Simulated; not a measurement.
Does TlInSe2 in I4/mcm form from InSe and TlSe?

Plane-wave DFT with scalar-relativistic PAW potentials, cutoff 420 eV, Γ-centred meshes chosen by cell and gap, Gaussian smearing with energies taken to zero width. Every cell was relaxed (cell and atoms) in a run of its own, within the symmetry of its start. Functional: PBE+D3(BJ).

The ternary relaxed to I4/mcm, 8 atoms in the computed cell, a = 8.039 Å, c = 6.872 Å; sites (symmetry × multiplicity) Tl 422 × 4, In -42m × 4, Se m.2m × 8.

Total energies hold large constants for each element; a whole number of eV per atom of each element is taken off below, which cancels in a balanced reaction.

| compound | lowest structure computed | structures tried | V (Å³/atom) | gap on mesh (eV) | E (eV per formula unit, common shift removed) |
| --- | --- | --- | --- | --- | --- |
| TlInSe2 | I4/mcm | 1 | 27.76 | 0.56 | -3.5322 |
| InSe | C2/m | 4 | 25.84 | 0.70 | -1.5446 |
| TlSe | I4/mcm | 3 | 28.26 | 0.00 | -1.4144 |

Q: Balance the reaction and work out its energy at 0 K.

A: The balance is InSe + TlSe → TlInSe2. ΔE = -0.573 eV per formula unit, -143 meV/atom, and the volume changes by 2.6 %. The ternary lies below these binaries, so it can form from them; whether it is stable also hangs on other ternaries and on other oxidation states, which this balance leaves out. A lower form of a binary that wasn't tried would raise the value, and a lower form of the ternary would lower it. This functional puts InSe lowest in C2/m, which isn't its usual phase at room temperature.

Spin-orbit coupling is left out, which matters for the bands of heavy elements. An atom lies near a switch of its D3 coefficient C6 between reference coordination numbers, so the dispersion energy changes steeply there and can make or shift the minimum. For Tl, Pb and Bi spin-orbit coupling shifts energies too.

Time and hardware: 3 timed runs behind this (PBE+D3(BJ) cell relaxation; inputs of 4 to 8 atoms) took 30 to 38 s of wall time each, on 2 threads of AMD EPYC 9R14 (Zen 4) or Arm Neoverse V1. Launch command: `dft run input.yaml --threads 2 --pin off --max-ram 5120MiB --backend cpu --events-out ev --progress --plain --runs-dir out`. The hosts were shared, and the program was a development build.
